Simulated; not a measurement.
Input and command of a calculation (plane waves; scalar-relativistic PAW potentials unless the input names others):

```yaml
crystal:
  lattice:
    - [0.0, 3.5148807136, 3.5148807136]
    - [3.5148807136, 0.0, 3.5148807136]
    - [3.5148807136, 3.5148807136, 0.0]
  atoms:
    - { symbol: Zr, position: [0.5, 0.5, 0.5], spin: -0.45 }
    - { symbol: Zr, position: [0.75, 0.75, 0.75], spin: -0.45 }
    - { symbol: Fe, position: [0.125, 0.125, 0.125], spin: 2.08 }
    - { symbol: Fe, position: [0.625, 0.125, 0.125], spin: 2.08 }
    - { symbol: Fe, position: [0.125, 0.125, 0.625], spin: 2.08 }
    - { symbol: Fe, position: [0.125, 0.625, 0.125], spin: 2.08 }
basis:
  ecutwfc: 420
kpoints:
  mp_grid: { grid: [10, 10, 10] }
hamiltonian:
  xc: pbesol
scf:
  occupations: { method: gaussian, width: 2.0 }
  max_iter: 60
output:
  forces: true
  eigenvalues: true
  stress: true
magnetization:
  spin_polarized: true
```

```bash
dft run input.yaml --threads 1 --pin off --max-ram 2560MiB --backend cpu --events-out ev --progress --plain --runs-dir out
```

Abridged log:
```
band count auto-derived: 70 (N_el = 88.0; filled up to band 44; 59 by the electrons, moments and atoms)
Pseudopotentials: kind: paw
Pseudopotential: Zr, paw, valence charge 12, recommended cutoff 420 eV (normal)
Pseudopotential: Fe, paw, valence charge 16, recommended cutoff 420 eV (normal)
Functional definition: PBEsol
Crystal: 6 atoms, lattice volume = 86.848 Å³
Basis set: ecut = 420 eV, 1687 PW (Γ), exchange–correlation on 72×72×72 points (8 copies of the dense FFT grid, shifted against one another)
Bands: 70, of which v1, the nominal top of the filled ones, is band 44 counted from 1 (43 counted from 0)
Symmetry: 48 space group operations
Space group: Fd-3m (ITA 227), of the structure as read, at distance tolerance 4.4e-5 Å
Magnetic group: BNS 227.128 (UNI 1630), of the structure as read, at distance tolerance 4.4e-5 Å
k-points: 47 of 1000
Initial density: superposition of atomic densities (chi_scale 0.1, normalization cell)
Starting moments: Σ|m| = 9.22 μB on 6 of 6 sites
Initial wavefunctions: pseudopotential atomic-orbital guess
Functional: x = pbesol(κ = 0.804, μ = 0.12345679), c = pbesol(β = 0.046)
SCF iter   1: F=—  HF=-26065.562189 eV  |F-HF|=—  |Δ(HF+E_count)|=         —  Δρ=1.73e-1 (↑1.73e-1 ↓7.28e-2) dr2=7.99e0  dr2_m=1.14e1  M=2.025 μB ∫|m|=2.445 μB  β_m=0.30  ethr=3.10e-3  ⟨swp⟩=4.9  Hψ=20629  notcnv=0
Mixer restart at iter 1: flushing history
spin=Collinear: Kerker preconditioning applied to the charge; magnetization (m = ρ↑ − ρ↓) channel mixes plain (no charge-response kernel on spin).
SCF iter   2: F=—  HF=-26061.595105 eV  |F-HF|=—  |Δ(HF+E_count)|=    3.97e0  Δρ=9.18e-2 (↑9.18e-2 ↓7.89e-2) dr2=1.37e0  dr2_m=5.64e0  M=2.001 μB ∫|m|=2.378 μB  β_m=0.50  ethr=3.10e-3  ⟨swp⟩=2.0  Hψ=10188  notcnv=0
SCF iter   3: F=—  HF=-26062.841028 eV  |F-HF|=—  |Δ(HF+E_count)|=    1.25e0  Δρ=5.33e-2 (↑5.33e-2 ↓4.00e-2) dr2=6.11e-1  dr2_m=1.66e0  M=1.153 μB ∫|m|=1.402 μB  β_m=0.65  ethr=1.55e-3  ⟨swp⟩=2.0  Hψ=9652  notcnv=0
SCF iter   4: F=—  HF=-26062.827554 eV  |F-HF|=—  |Δ(HF+E_count)|=   1.35e-2  Δρ=1.62e-2 (↑4.29e-3 ↓1.62e-2) dr2=4.35e-1  dr2_m=3.86e-2  M=0.224 μB ∫|m|=0.319 μB  β_m=0.76  ethr=6.94e-4  ⟨swp⟩=2.0  Hψ=9366  notcnv=0
SCF iter   5: F=—  HF=-26062.697331 eV  |F-HF|=—  |Δ(HF+E_count)|=   1.30e-1  Δρ=1.43e-2 (↑8.06e-3 ↓1.43e-2) dr2=4.57e-1  dr2_m=9.04e-3  M=-0.097 μB ∫|m|=0.103 μB  β_m=0.88  ethr=4.95e-4  ⟨swp⟩=1.7  Hψ=8301  notcnv=0
SCF iter   6: F=—  HF=-26062.799298 eV  |F-HF|=—  |Δ(HF+E_count)|=   1.02e-1  Δρ=7.27e-3 (↑7.27e-3 ↓4.66e-3) dr2=1.40e-1  dr2_m=1.48e-3  M=0.013 μB ∫|m|=0.028 μB  β_m=0.94  ethr=4.95e-4  ⟨swp⟩=1.0  Hψ=7240  notcnv=0
SCF iter   7: F=—  HF=-26062.814133 eV  |F-HF|=—  |Δ(HF+E_count)|=   1.48e-2  Δρ=4.43e-3 (↑4.43e-3 ↓1.55e-3) dr2=3.50e-2  dr2_m=1.80e-3  M=0.030 μB ∫|m|=0.041 μB  β_m=0.97  ethr=1.59e-4  ⟨swp⟩=1.0  Hψ=6602  notcnv=0
SCF iter   8: F=—  HF=-26062.812096 eV  |F-HF|=—  |Δ(HF+E_count)|=   2.04e-3  Δρ=7.29e-4 (↑7.29e-4 ↓8.88e-5) dr2=3.70e-4  dr2_m=1.19e-4  M=0.012 μB ∫|m|=0.016 μB  β_m=0.99  ethr=3.98e-5  ⟨swp⟩=1.4  Hψ=7232  notcnv=0
   ...
SCF iter  15: F=—  HF=-26062.806958 eV  |F-HF|=—  |Δ(HF+E_count)|=   2.20e-2  Δρ=2.78e-3 (↑2.70e-3 ↓2.78e-3) dr2=2.23e-3  dr2_m=5.75e-3  M=0.372 μB ∫|m|=0.432 μB  β_m=0.70  ethr=2.32e-7  ⟨swp⟩=2.6  Hψ=13618  notcnv=0
SCF iter  16: F=—  HF=-26062.811938 eV  |F-HF|=—  |Δ(HF+E_count)|=   4.98e-3  Δρ=1.25e-3 (↑1.25e-3 ↓1.02e-3) dr2=4.07e-3  dr2_m=4.17e-4  M=0.062 μB ∫|m|=0.073 μB  β_m=0.78  ethr=2.32e-7  ⟨swp⟩=2.5  Hψ=11944  notcnv=0
SCF iter  17: F=—  HF=-26062.812052 eV  |F-HF|=—  |Δ(HF+E_count)|=   1.14e-4  Δρ=2.39e-4 (↑2.39e-4 ↓1.38e-4) dr2=3.63e-5  dr2_m=2.52e-5  M=-0.023 μB ∫|m|=0.033 μB  β_m=0.89  ethr=2.32e-7  ⟨swp⟩=2.0  Hψ=10375  notcnv=0
SCF iter  18: F=—  HF=-26062.812082 eV  |F-HF|=—  |Δ(HF+E_count)|=   2.95e-5  Δρ=9.18e-5 (↑9.18e-5 ↓8.58e-5) dr2=2.19e-5  dr2_m=8.45e-7  M=0.000 μB ∫|m|=0.003 μB  β_m=0.88  ethr=4.13e-8  ⟨swp⟩=2.0  Hψ=8726  notcnv=0
SCF iter  19: F=—  HF=-26062.812081 eV  |F-HF|=—  |Δ(HF+E_count)|=   3.85e-7  Δρ=3.51e-5 (↑3.51e-5 ↓2.38e-5) dr2=3.39e-6  dr2_m=8.94e-8  M=0.001 μB ∫|m|=0.001 μB  β_m=0.94  ethr=2.49e-8  ⟨swp⟩=2.3  Hψ=8171  notcnv=0
SCF iter  20: F=—  HF=-26062.812081 eV  |F-HF|=—  |Δ(HF+E_count)|=   6.25e-8  Δρ=1.70e-5 (↑1.52e-5 ↓1.70e-5) dr2=9.37e-7  dr2_m=7.74e-9  M=0.000 μB ∫|m|=0.000 μB  β_m=0.88  ethr=3.85e-9  ⟨swp⟩=1.0  Hψ=6319  notcnv=0
SCF iter  21: F=-26062.812081 eV  HF=-26062.812081 eV  |F-HF|=8.40e-10  |Δ(HF+E_count)|=   6.66e-8  Δρ=1.12e-6 (↑1.12e-6 ↓7.91e-7) dr2=4.21e-10  dr2_m=6.29e-10  M=0.000 μB ∫|m|=0.000 μB  β_m=0.94  ethr=1.14e-10  ⟨swp⟩=1.2  Hψ=13414  notcnv=0
SCF iter  22: F=-26062.812081 eV  HF=-26062.812081 eV  |F-HF|=1.17e-9  |Δ(HF+E_count)|=   1.72e-9  Δρ=7.97e-7 (↑7.97e-7 ↓5.58e-7) dr2=1.32e-9  dr2_m=6.62e-11  M= 0.000 μB ∫|m|=0.000 μB  ethr=1.00e-12  ⟨swp⟩=1.0  Hψ=18422  notcnv=0
SCF 2 converged in 22 iterations: F = -26062.812081 eV  dr2 = 1.32e-9
WARN: the starting moments were not kept: the SCF closed with an absolute magnetisation of 5.2e-6 μB, where they sum to 9.22 μB in size (6 sites). That is at most 0.1 of that sum. Measured as dr2_m measures the in/out step, that magnetisation stands 6.8e-12 eV from none, at or under the dr2_threshold of 1.0e-7 eV: it is no larger than a step whose dr2_m would equal this threshold. The system may hold no moment; this SCF shows only that its start led to no more than that. To try another start: raise the starting moments (crystal.atoms[].spin, magnetization.per_species, magnetization.initial_mag ...
SCF converged after 14 iterations
Magnetization: 0.0000 μB (44.0000 up, 44.0000 down)
Absolute magnetization: 0.0000 μB (∫|ρ↑−ρ↓|, with the PAW one-centre terms)
Spin contamination: 0.0000 ħ² per cell (⟨S²⟩ above its minimum at these occupations)
Per-site moments (μB) at R_I (Å): [(-3.65975053e-7, 1.20218386), (-3.65975053e-7, 1.20218386), (9.59156695e-7, 1.02522584), (9.59156695e-7, 1.02522584), (9.59156695e-7, 1.02522584), (9.59156696e-7, 1.02522584)]
Free energy (F): -26062.812081 eV
Harris-Foulkes:  -26062.812081 eV  (|F-HF|=1.13e-10)
Internal energy: -26045.854273 eV  (E = F + TS)
E sigma→0 (E₀):  -26054.333177 eV
Entropy (-TS):   -16.957809 eV (-2826.301 meV/atom)
Fermi energy:    17.179192 eV
--- Forces (eV/Å), atoms counted from 1 ---
  atom   1  Zr     0.00000000     0.00000000     0.00000000
  atom   2  Zr     0.00000000     0.00000000     0.00000000
  atom   3  Fe     0.00000000     0.00000000     0.00000000
  atom   4  Fe     0.00000000     0.00000000     0.00000000
  atom   5  Fe     0.00000000     0.00000000     0.00000000
  atom   6  Fe     0.00000000     0.00000000     0.00000000
--- Stress (GPa, compression-positive) ---
        2.473267       0.000000       0.000000
        0.000000       2.473267       0.000000
        0.000000       0.000000       2.473267
  P = ⅓ Tr σ = 2.4733 GPa (24.733 kbar)
```

Problem. What should be changed?

Solution. The fault is a smearing of electronvolts (scf.occupations: {"method": "gaussian", "width": 0.1} → {"method": "gaussian", "width": 2.0}, the first being the value of the sound run). Setting it back cures it. The run converged all the same, with an energy at zero smearing 22.09 meV/atom above the reference's, pressure 2.47 GPa, largest force 0.000 eV/Å, no gap on the mesh, so convergence alone doesn't show that an input is right. A reference run from the same start on usual settings converged with pressure -7.27 GPa, largest force 0.000 eV/Å, no gap on the mesh.

Time: 4.1 min on 1 thread of Arm Neoverse V2 (shared host), peak memory 0.86 GiB.